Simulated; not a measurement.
# NiTe (Imgreite) (P6_3/mmc): convergence with k mesh

Aim: find how far k mesh must go before the results for NiTe (Imgreite) settle, at LDA. This setting moves, with any that are tied to it; all else stays.

All numbers are computed with an electronic-structure code; they aren't measurements. Logs are shortened: lines on timing, memory, paths and dates and some standing lists are left out, and cuts for length are marked.

### 1 The structure

It takes space group P6_3/mmc (No. 194, hexagonal). The conventional cell has a = 3.957 Å, b = 3.957 Å, c = 5.354 Å, α = 90.00°, β = 90.00°, γ = 120.00°. Te (site symmetry -6m2) has 6 Ni at 2.65 Å as nearest neighbours. Around Ni (site symmetry -3m) lie 6 Te at 2.65 Å and 2 Ni at 2.68 Å.

### 2 With k mesh 3 × 3 × 2

Contents of input.yaml:

```yaml
crystal:
  lattice:
    - [3.957, 0.0, 0.0]
    - [-1.9785, 3.4268625228, 0.0]
    - [0.0, 0.0, 5.354]
  atoms:
    - { symbol: Te, position: [0.6666666667, 0.3333333333, 0.75] }
    - { symbol: Te, position: [0.3333333333, 0.6666666667, 0.25] }
    - { symbol: Ni, position: [0.0, 0.0, 0.5], spin: 1.0 }
    - { symbol: Ni, position: [0.0, 0.0, 0.0], spin: 1.0 }
hamiltonian:
  xc: lda
  pseudopotentials: { kind: paw }
magnetization:
  spin_polarized: true
kpoints:
  mp_grid: { grid: [3, 3, 2] }
scf:
  occupations: { method: methfessel_paxton, width: 0.1 }
output:
  forces: true
  stress: true
  eigenvalues: true
```

Potentials or basis: built-in PAW.

Run with:

```bash
> dft run input.yaml --threads 2 --pin off --max-ram 5632MiB --backend cpu --events-out ev --progress --plain --runs-dir out
```

It took 15 s on 2 threads of Intel Xeon at 2.50GHz (Skylake/Cascade Lake), shared host; peak memory 0.37 GiB.

What came out:

* Free energy: -25201.7408 eV
* Pressure: -6.4 GPa
* Band gap on the k mesh: none (metal or under the smearing width)
* Net moment: 0.00 μB per cell
* Absolute moment: 0.00 μB per cell

### 3 With k mesh 4 × 4 × 3

input.yaml, as its differences from that of step 2:

```diff
@@ -16,3 +16,3 @@
 kpoints:
-  mp_grid: { grid: [3, 3, 2] }
+  mp_grid: { grid: [4, 4, 3] }
 scf:
```

Potentials or basis: built-in PAW.

Run with:

```bash
> dft run input.yaml --threads 2 --pin off --max-ram 5632MiB --backend cpu --events-out ev --progress --plain --runs-dir out
```

It took 12 s on 2 threads of Intel Xeon at 2.50GHz (Skylake/Cascade Lake), shared host; peak memory 0.38 GiB.

What came out:

- Free energy: -25202.0009 eV
- Pressure: -5.6 GPa
- Band gap on the k mesh: none (metal or under the smearing width)
- Net moment: 0.00 μB per cell
- Absolute moment: 0.00 μB per cell

### 4 With k mesh 5 × 5 × 3

input.yaml, as its differences from that of step 3:

```diff
@@ -16,3 +16,3 @@
 kpoints:
-  mp_grid: { grid: [4, 4, 3] }
+  mp_grid: { grid: [5, 5, 3] }
 scf:
```

Run with:

```bash
> dft run input.yaml --threads 2 --pin off --max-ram 5632MiB --backend cpu --events-out ev --progress --plain --runs-dir out
```

Wall time 14 s (2 threads of Intel Xeon at 2.50GHz (Skylake/Cascade Lake), shared host); peak memory 0.39 GiB.

Results:

- Free energy: -25202.0051 eV
- Pressure: -5.8 GPa
- Band gap on the k mesh: none (metal or under the smearing width)
- Net moment: 0.00 μB per cell
- Absolute moment: 0.00 μB per cell

### 5 With k mesh 6 × 6 × 4

input.yaml, as its differences from that of step 4:

```diff
@@ -16,3 +16,3 @@
 kpoints:
-  mp_grid: { grid: [5, 5, 3] }
+  mp_grid: { grid: [6, 6, 4] }
 scf:
```

Run with:

```bash
> dft run input.yaml --threads 2 --pin off --max-ram 5632MiB --backend cpu --events-out ev --progress --plain --runs-dir out
```

Run time: 19 s. Hardware: 2 threads of Intel Xeon at 2.50GHz (Skylake/Cascade Lake), shared host; peak memory 0.44 GiB.

Results:

| Quantity | Value |
| --- | --- |
| Free energy | -25201.9614 eV |
| Pressure | -5.8 GPa |
| Band gap on the k mesh | none (metal or under the smearing width) |
| Net moment | 0.00 μB per cell |
| Absolute moment | 0.00 μB per cell |

### 6 With k mesh 7 × 7 × 5

input.yaml, as its differences from that of step 5:

```diff
@@ -16,3 +16,3 @@
 kpoints:
-  mp_grid: { grid: [6, 6, 4] }
+  mp_grid: { grid: [7, 7, 5] }
 scf:
```

Potentials or basis: built-in PAW.

Run with:

```bash
> dft run input.yaml --threads 2 --pin off --max-ram 5632MiB --backend cpu --events-out ev --progress --plain --runs-dir out
```

Wall time 19 s (2 threads of Intel Xeon at 2.50GHz (Skylake/Cascade Lake), shared host); peak memory 0.45 GiB.

It converged, with:

```yaml
Free_energy: -25201.9777 eV
Pressure: -5.7 GPa
Band_gap_on_the_k_mesh: none (metal or under the smearing width)
Net_moment: 0.00 μB per cell
Absolute_moment: 0.00 μB per cell
```

### 7 With k mesh 9 × 9 × 6

input.yaml, as its differences from that of step 6:

```diff
@@ -16,3 +16,3 @@
 kpoints:
-  mp_grid: { grid: [7, 7, 5] }
+  mp_grid: { grid: [9, 9, 6] }
 scf:
```

Run with:

```bash
> dft run input.yaml --threads 2 --pin off --max-ram 5632MiB --backend cpu --events-out ev --progress --plain --runs-dir out
```

It took 31 s on 2 threads of Intel Xeon at 2.50GHz (Skylake/Cascade Lake), shared host; peak memory 0.52 GiB.

It converged, with:

| Item | Value |
| --- | --- |
| Free energy | -25201.9965 eV |
| Pressure | -5.8 GPa |
| Band gap on the k mesh | none (metal or under the smearing width) |
| Net moment | 0.00 μB per cell |
| Absolute moment | 0.00 μB per cell |

### 8 With k mesh 11 × 11 × 7

input.yaml, as its differences from that of step 7:

```diff
@@ -16,3 +16,3 @@
 kpoints:
-  mp_grid: { grid: [9, 9, 6] }
+  mp_grid: { grid: [11, 11, 7] }
 scf:
```

Run with:

```bash
> dft run input.yaml --threads 2 --pin off --max-ram 5632MiB --backend cpu --events-out ev --progress --plain --runs-dir out
```

Wall time 44 s (2 threads of Intel Xeon at 2.50GHz (Skylake/Cascade Lake), shared host); peak memory 0.57 GiB.

It converged, with:

* Free energy: -25201.9840 eV
* Pressure: -5.7 GPa
* Band gap on the k mesh: none (metal or under the smearing width)
* Net moment: 0.00 μB per cell
* Absolute moment: 0.00 μB per cell

### 9 With k mesh 13 × 13 × 8

input.yaml, as its differences from that of step 8:

```diff
@@ -16,3 +16,3 @@
 kpoints:
-  mp_grid: { grid: [11, 11, 7] }
+  mp_grid: { grid: [13, 13, 8] }
 scf:
```

Potentials or basis: built-in PAW.

Run with:

```bash
> dft run input.yaml --threads 2 --pin off --max-ram 5632MiB --backend cpu --events-out ev --progress --plain --runs-dir out
```

The log of the run:

```text
Warning: RAYON_NUM_THREADS=2 ignored (pool sized by the plan → 2); use --threads N
Engine: dft, x86_64-unknown-linux-gnu
Pseudopotentials: kind: paw
Pseudopotential: Te, paw, valence charge 16, recommended cutoff 420 eV (normal), Te.paw
Pseudopotential: Ni, paw, valence charge 18, recommended cutoff 420 eV (normal), Ni.paw
Functional definition: SPW92
  exchange = slater_x
  correlation = pw_c
Crystal: 4 atoms, lattice volume = 72.601 Å³
Basis set: ecut = 420 eV, 1421 PW (Γ)
Bands: 42, of which v1, the nominal top of the filled ones, is band 34 counted from 1 (33 counted from 0)
Symmetry: 24 space group operations
Space group: P63/mmc (ITA 194), of the structure as read, at distance tolerance 4.2e-5 Å
Magnetic group: BNS 194.263 (UNI 1493), of the structure as read, at distance tolerance 4.2e-5 Å
k-points: 105 of 1352
Non-local potential: Te, projectors of the file, l = 0: 2, l = 1: 2, l = 2: 2, l = 3: 2
Non-local potential: Ni, projectors of the file, l = 0: 3, l = 1: 2, l = 2: 3, l = 3: 1
PAW form: soft (Blöchl's): semilocal exchange-correlation on the pseudo side does not see the compensation charge
PAW frozen core: Te, regenerated for the run's functional, and the local potential with it (the file was generated under x = pbe(κ = 0.804, μ = 0.2195149727645171), c = pbe(β = 0.06672455060314922))
PAW frozen core: Ni, regenerated for the run's functional, and the local potential with it (the file was generated under x = pbe(κ = 0.804, μ = 0.2195149727645171), c = pbe(β = 0.06672455060314922))
PAW one-centre angular grid: Te, 590 points (default); XC on 64 Gauss nodes
PAW one-centre angular grid: Ni, 590 points (default); XC on 64 Gauss nodes
Initial density: superposition of atomic densities (chi_scale 0.1, normalization cell)
Starting moments: Σ|m| = 2 μB on 2 of 4 sites
Initial wavefunctions: pseudopotential atomic-orbital guess
Functional: x = slater, c = lda
[... 21 lines left out ...]
this state was not tested for a lower state beside it, because cold or Methfessel-Paxton smearing, or corrected tetrahedra, fill the levels in a way that the test cannot read (fill_not_monotonic; see scf.lower_state_search)
SCF converged after 13 iterations
Magnetization: 0.0000 μB (34.0000 up, 34.0000 down)
Absolute magnetization: 0.0000 μB (∫|ρ↑−ρ↓|, with the PAW one-centre terms)
Spin contamination: 0.0000 ħ² per cell (⟨S²⟩ above its minimum at these occupations)
Per-site moments (μB) at R_I (Å): [(-2.821074728192533e-10, 1.092219089835819), (-2.821073014998029e-10, 1.092219089835819), (3.394331885626535e-7, 1.092219089835819), (3.394331887769213e-7, 1.092219089835819)]
Free energy (F): -25201.987241 eV
Harris-Foulkes:  -25201.987241 eV  (|F-HF|=3.50e-8)
Internal energy: -25201.985796 eV  (E = F + TS)
E sigma→0 (E₀):  -25201.986880 eV
Entropy (-TS):   -0.001445 eV (-0.361 meV/atom)
Fermi energy:    14.633967 eV
Step filling:    the computed levels leave a gap of 0.0000 eV = 0.0 smearing widths at the electron count; against every level under it full and every level over it empty, smearing changes F+E_penalty+E_count by -1.273 meV and its σ→0 estimate by -0.911 meV
--- Per-component energies (eV) ---
  E_band       = -1048.097630
  E_kinetic    = 938.124954
  E_local      = -10310.044734  (includes V_loc(G=0)·N_el)
  E_nonlocal   = 681.990177
  E_hartree    = 4956.401576
  E_xc         = -417.951211
  E_vxc        = -430.201833  (∫ρ·V_xc dr)
  E_paw        = -12159.814174  (= ΣΔE_a)
  E_vpaw       = -1840.783075  (= ΣTr[D̂ρ^β])
  E_aug_tail   = 0.000588  (compensation charges beyond the density's cutoff)
  E_ewald      = -8892.918535
  E_core_change = 2.225563  (= ΣΔE_core)
  E_smearing   = -0.001445  (= −TS)
  E_closure    = -0.000000  (closes the sum)
  Σ components = -25201.987241   (vs F -25201.987241, Δ=0.00e0)
--- Forces (eV/Å), atoms counted from 1 ---
  atom   1  Te     0.00000000     0.00000000     0.00000000
  atom   2  Te     0.00000000    -0.00000000     0.00000000
  atom   3  Ni     0.00000000     0.00000000    -0.00000000
  atom   4  Ni     0.00000000     0.00000000     0.00000000
  max |Σ_I F_I| component: 5.78e-19 eV/Å
--- Stress (GPa, compression-positive) ---
       -4.671649      -0.000000       0.000000
       -0.000000      -4.671649      -0.000000
        0.000000      -0.000000      -7.727318
  P = ⅓ Tr σ = -5.6902 GPa (-56.902 kbar)
--- Band table (eV; the first three rows and the last of 210) ---
  k-point 0 ↑: bands = ["-87.6676", "-87.6632", "-48.5415", "-48.5415", "-48.5365", "-48.5365", "-48.5074", "-48.4526", "-22.8634", "-22.8634", "-22.8554", "-22.8529", "-22.8436", "-22.8436", "-22.8426", "-22.8426", "-22.8422", "-22.8422", "0.2888", "3.4109", "7.6575", "10.3098", "10.3098", "11.6864", "12.2482", "12.2482", "12.5592", "12.5592", "13.3174", "13.3174", "13.6618", "13.6618", "14.3781", "15.9025", "16.0210", "16.0210", "16.8689", "18.1529", "19.8995", "19.8995", "21.9743", "21.9743"]
  k-point 1 ↑: bands = ["-87.6674", "-87.6634", "-48.5413", "-48.5413", "-48.5367", "-48.5367", "-48.5053", "-48.4547", "-22.8629", "-22.8629", "-22.8554", "-22.8530", "-22.8460", "-22.8460", "-22.8419", "-22.8419", "-22.8410", "-22.8410", "0.3614", "3.1686", "8.0034", "10.3619", "10.3619", "11.7273", "12.2785", "12.2785", "12.3599", "12.3599", "13.1709", "13.1709", "13.9859", "13.9859", "14.2489", "15.4184", "15.9927", "15.9927", "17.0406", "18.4342", "19.8206", "19.8206", "21.5453", "21.5453"]
  k-point 2 ↑: bands = ["-87.6669", "-87.6638", "-48.5407", "-48.5407", "-48.5372", "-48.5372", "-48.4994", "-48.4607", "-22.8615", "-22.8615", "-22.8551", "-22.8533", "-22.8494", "-22.8494", "-22.8413", "-22.8413", "-22.8398", "-22.8398", "0.5773", "2.6151", "8.8578", "10.5159", "10.5159", "11.8120", "11.9437", "11.9437", "12.3661", "12.3661", "13.0124", "13.0124", "13.9364", "14.4452", "14.4946", "14.4946", "15.8984", "15.8984", "17.4923", "18.8524", "19.6800", "19.6800", "20.8194", "20.8194"]
  k-point 104 ↓: bands = ["-87.6654", "-87.6654", "-48.5393", "-48.5393", "-48.5392", "-48.5392", "-48.4800", "-48.4800", "-22.8608", "-22.8608", "-22.8549", "-22.8549", "-22.8451", "-22.8451", "-22.8399", "-22.8399", "-22.8387", "-22.8387", "2.7536", "2.7536", "8.3676", "8.3676", "9.0059", "9.0059", "11.5062", "11.5062", "12.6912", "12.6912", "12.7929", "12.7929", "13.1207", "13.1207", "13.3512", "13.3512", "16.6527", "16.6527", "19.9626", "19.9626", "20.6374", "20.6374", "22.1759", "22.1759"]
```

Run time: 68 s. Hardware: 2 threads of Intel Xeon at 2.50GHz (Skylake/Cascade Lake), shared host; peak memory 0.7 GiB.

What came out:

```yaml
Free_energy: -25201.9872 eV
Pressure: -5.7 GPa
Band_gap_on_the_k_mesh: none (metal or under the smearing width)
Net_moment: 0.00 μB per cell
Absolute_moment: 0.00 μB per cell
```

### 10 Result

| k mesh | energy less the tightest run, at zero smearing (meV/atom) | pressure (GPa) | SCF cycles | CPU time (s) | peak memory (GiB) |
| --- | --- | --- | --- | --- | --- |
| 3 × 3 × 2 | 61.51 | -6.42 | 25 | 13 | 0.37 |
| 4 × 4 × 3 | -3.23 | -5.59 | 16 | 11 | 0.38 |
| 5 × 5 × 3 | -4.26 | -5.77 | 16 | 13 | 0.39 |
| 6 × 6 × 4 | 6.57 | -5.80 | 15 | 21 | 0.44 |
| 7 × 7 × 5 | 2.59 | -5.67 | 14 | 23 | 0.45 |
| 9 × 9 × 6 | -2.35 | -5.76 | 13 | 41 | 0.52 |
| 11 × 11 × 7 | 0.76 | -5.68 | 14 | 56 | 0.57 |
| 13 × 13 × 8 | 0.00 | -5.69 | 13 | 90 | 0.7 |

Against the tightest run, the energy stays within 1 meV/atom from 11 × 11 × 7 on; the pressure stays within 0.1 GPa from 7 × 7 × 5 on. Meshes of other sizes hit other points, so gaps and Fermi surfaces needn't settle smoothly. The tightest run that finished is the yardstick and may itself not be fully converged.

Caveats: the PAW data sets come from PBE, with cores solved anew for the run's functional, which leaves a small shift of forces and pressure; the starting moments weren't kept.
